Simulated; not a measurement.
**Ge: a shear that moves c along a**

A series on Ge: a shear that moves c along a, +0 to +12 %; the cell is held and the atoms relax. Wanted: energy, stress and any gap along the series.

Computed with an electronic-structure code (DFT r2SCAN, scalar-relativistic, plane waves, PAW, unless a step's input says otherwise).

2 further runs of the same task are left out: 2 set aside as unsound or not needed.

## Step 1: Starting point

It takes space group Fd-3m (No. 227, cubic). Conventional cell: a = 5.675 Å, b = 5.675 Å, c = 5.675 Å, α = 90.00°, β = 90.00°, γ = 90.00°. Ge (site symmetry -43m) is surrounded by 4 Ge at 2.46 Å.

Structure file:

```
Ge
1.0
     2.83743    2.83743    0.00000
    -2.83743    2.83743    0.00000
     0.00000    0.00000    5.67485
Ge
4
Direct
  0.50000 0.50000 0.50000
  0.50000 0.00000 0.25000
  0.00000 0.00000 0.00000
  0.00000 0.50000 0.75000
```

It goes back to an entry of the Materials Project.

The unstrained cell was computed beforehand with the same settings: E(σ→0) = -17211.6266 eV for 4 atoms, gap 0.36 eV over the zone.

## Step 2: Strain +2.0 %

Contents of input.yaml:

```yaml
crystal:
  lattice:
    - [2.8374271074, 2.8374271074, 0.0]
    - [-2.8374271074, 2.8374271074, 0.0]
    - [0.080254558, 0.080254558, 5.6748542148]
  atoms:
    - { symbol: Ge, position: [0.5, 0.5, 0.5] }
    - { symbol: Ge, position: [0.5, 0.0, 0.25] }
    - { symbol: Ge, position: [0.0, 0.0, 0.0] }
    - { symbol: Ge, position: [0.0, 0.5, 0.75] }
basis:
  ecutwfc: 500
kpoints:
  mp_grid: { grid: [10, 10, 6] }
hamiltonian:
  xc: r2scan
scf:
  occupations: { method: gaussian, width: 0.02 }
output:
  forces: true
  stress: true
  eigenvalues: true
relax:
  adjacent_minimum: "off"
  f_tol: 0.008
  max_steps: 40
```

Started as:

```
dft run input.yaml --threads 1 --pin off --max-ram 2560MiB --backend cpu --events-out ev --progress --plain --runs-dir out
```

Further runs follow: band edges over the zone at +2.0 %; strain +4.0 %; strain +6.0 %; the cell strained by +8.0 %; At +12.0 %.

What does the calculation give?

**Answer**, as computed:

| quantity | value |
| --- | --- |
| largest energy cost | 65.7 meV/atom at +12.0 % |
| (1/V) d²E/dε², parabola through all points | 62 GPa |

In words: A parabola through all points has a curvature of 62 GPa, a rough value of the shear constant of this plane and direction. The gap is closed at +4.0 %, +6.0 %, +8.0 %, +12.0 %.

**Sources of the measured values.**

The values are for bulk germanium in the cubic diamond structure (Fd-3m); all but the Raman line are taken from reference works and serve as general guides rather than fine tests. The room-temperature lattice constant is 0.5658 nm [5] and the density at 298 K is 5.3234 g/cm³ [6]; the two agree to within 0.1%. At room temperature the linear thermal expansion coefficient is 5.8 × 10⁻⁶ /K and the specific heat is 0.31 J/(g K) [7]. The room-temperature elastic constants are C11 = 1.289, C12 = 0.483 and C44 = 0.671, in units of 10¹² dyn/cm² [3]. Coherent inelastic neutron scattering at room temperature puts the zone-centre optical phonon at 9.02 ± 0.02 THz [1]. Micro-Raman scattering with 488 nm excitation gives 301 cm⁻¹ for the same mode in a bulk reference sample [8], which agrees within the neutron uncertainty. At X the neutron frequencies are 2.38 ± 0.02 THz (TA), 7.14 ± 0.02 THz (the degenerate LA/LO mode) and 8.17 ± 0.03 THz (TO) [1]. At L they are 1.87 ± 0.02 THz (TA), 6.63 ± 0.04 THz (LA), 7.27 ± 0.02 THz (the optical mode of L1 symmetry) and 8.55 ± 0.03 THz (TO) [1].

The fundamental gap is indirect, from Γ8 to L6, and magnetotransmission at 1.5 K gives 0.744 ± 0.001 eV [4]. The 1S indirect exciton, measured at 2.1 and 5.1 K, lies at 0.74046 ± 0.00003 eV [4], lower by the exciton binding energy of roughly 4 meV, so it is not itself the band gap. The direct gap at Γ, from magnetoabsorption, is 0.898 ± 0.001 eV at 1.5 K and 0.805 ± 0.001 eV at 293 K [4], a fall of 0.093 eV on warming. Electroreflectance at 10 K gives a valence-band spin-orbit splitting of 0.297 eV [4]. A static calculation without spin-orbit coupling misses the rise of the valence-band top by a third of this splitting, about 0.1 eV, as well as the zero-point lowering of the gaps, and both omissions make its gaps larger. The pressure coefficients are 5 × 10⁻⁶ eV cm²/kgf for the indirect gap and 12 × 10⁻⁶ eV cm²/kgf for the direct gap [9], or about 0.05 and 0.12 eV/GPa. The static dielectric constant at room temperature is 16.0 [7].

Cyclotron and magnetophonon resonance over 30–100 K give electron masses at the L minimum of 0.0807 ± 0.0008 m0 (transverse) and 1.57 ± 0.03 m0 (longitudinal) [2]. At 30 K the electron mass at Γ is 0.0380 ± 0.0005 m0 from piezomagnetoreflectance, and the split-off hole mass is 0.095 ± 0.007 m0 from piezomagnetoabsorption [2]. Cyclotron resonance at 4 K, with the field along [100], [110] and [111] in turn, gives heavy-hole masses of 0.284 ± 0.001, 0.352 ± 0.004 and 0.376 ± 0.001 m0, and light-hole masses of 0.0438 ± 0.0003, 0.0430 ± 0.0003 and 0.0426 ± 0.0002 m0 [2]. These hole masses describe orbits around the field direction, not the band curvature along it.

Sources

[1] a printed reference work, on heat capacities and phonon frequencies of group IV semiconductors
[2] a printed reference work, on effective masses and transport in group IV semiconductors
[3] a printed reference work, on silicon and semiconductor properties for mechanical sensors
[4] a printed reference work, on band gaps and excitons of Group IV semiconductors
[5] a printed reference work, on introduction to compound semiconductors and their properties
[6] a printed reference work, on unit conversions and silicon and germanium properties
[7] a printed reference work, on semiconductor property tables for germanium, silicon, gallium arsenide
[8] "Defect-free high Sn-content GeSn on insulator grown by rapid melting growth" (2016, doi:10.1038/srep38386)
[9] a printed reference work, on pressure dependence of semiconductor energy gaps

Cost: 9 timed runs behind this (inputs of 2 to 4 atoms) took 10 s to 3.1 min of wall time each (median 2.8 min), on one thread of various Arm Neoverse and Intel Xeon processors. Among them: r2SCAN cell relaxation (2 atoms), 10 s; r2SCAN single point (4 atoms), 22 s; r2SCAN relaxation (5 runs, 4 atoms), 2.8 to 3.1 min each. The times give a sense of scale, and aren't a controlled comparison. The hosts were shared, and the program was a development build.
